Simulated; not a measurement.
Level of theory: DFT PBE, scalar-relativistic, plane waves, PAW. All cells share a 420 eV cutoff and Γ-centred k meshes spaced at most about 0.3 Å⁻¹ (2π included). No spin polarisation.

Each guess is relaxed in cell and atoms at zero pressure, on a coarse mesh first where it starts far from rest and then on a converged one. The steps can't lower the symmetry of the start, but it can rise. Energies are static (0 K, no zero-point motion).

This guess for Li3P isn't its lowest structure:

```cif
data_structure
_symmetry_space_group_name_H-M 'P6/mmm'
_symmetry_Int_Tables_number 191
_cell_length_a 9.5210
_cell_length_b 9.5210
_cell_length_c 4.8863
_cell_angle_alpha 90.000
_cell_angle_beta 90.000
_cell_angle_gamma 120.000
_cell_volume 383.60
loop_
_atom_site_label
_atom_site_type_symbol
_atom_site_symmetry_multiplicity
_atom_site_Wyckoff_symbol
_atom_site_fract_x
_atom_site_fract_y
_atom_site_fract_z
_atom_site_occupancy
Li1 Li 3 g 0.50000 0.00000 0.50000 1
Li2 Li 6 l 0.50000 0.75000 0.00000 1
P1 P 3 f 0.50000 0.00000 0.00000 1
```

Task: What does it relax into?

Result: P6/mmm at 32.0 Å³/atom → P6/mmm at 30.0 Å³/atom. Conventional cell: a = 9.357 Å, c = 4.745 Å. Li on a site of symmetry mmm is surrounded by 2 P at 2.37 Å; Li on a site of symmetry mm2 has 2 P at 2.38 Å; around P lie 6 Li at 2.37–2.38 Å.

```cif
data_structure
_symmetry_space_group_name_H-M 'P 1'
_symmetry_Int_Tables_number 1
_cell_length_a 9.3566
_cell_length_b 9.3566
_cell_length_c 4.7446
_cell_angle_alpha 90.000
_cell_angle_beta 90.000
_cell_angle_gamma 120.000
_cell_volume 359.72
loop_
_atom_site_label
_atom_site_type_symbol
_atom_site_fract_x
_atom_site_fract_y
_atom_site_fract_z
_atom_site_occupancy
Li1 Li 0.50000 0.00000 0.50000 1
Li2 Li 0.55241 0.77621 0.00000 1
Li3 Li 0.44759 0.22379 0.00000 1
Li4 Li 0.22379 0.77621 0.00000 1
Li5 Li 0.77621 0.22379 0.00000 1
Li6 Li 0.50000 0.50000 0.50000 1
Li7 Li 0.22379 0.44759 0.00000 1
Li8 Li 0.77621 0.55241 0.00000 1
Li9 Li 0.00000 0.50000 0.50000 1
P1 P 0.50000 0.00000 0.00000 1
P2 P 0.50000 0.50000 0.00000 1
P3 P 0.00000 0.50000 0.00000 1
```

Task: How far does this end lie above the lowest form of Li3P relaxed in the same way, and what is that form?

Result: It lies 222 meV/atom above the lowest of the 10 forms computed, a structure that the Crystallography Open Database (COD) lists, of the Na3As type. Space group P6_3/mmc (No. 194), hexagonal, a = 4.228 Å, c = 7.553 Å. Around Li on a site of symmetry -6m2 lie 3 P at 2.44 Å and 6 Li at 2.74 Å; Li on a site of symmetry 3m has 1 Li at 2.51 Å, 1 P at 2.52 Å, 6 Li at 2.74–2.75 Å and 3 P at 2.74 Å; around P lie 5 Li at 2.44–2.52 Å and 6 Li at 2.74 Å. That form has 14.6 Å³/atom and a gap of 0.71 eV on its mesh; the guess's end has 1.81 eV. Counting Li atoms around P (those within 1.25 times the shortest such distance or 1.15 times the sum of covalent radii), the guess's end has P 6 and the lowest form has P 11.

Kohn–Sham gaps at this level usually fall short of measured ones. Some candidate types were left out of the draw beforehand, so a known form may be missing.
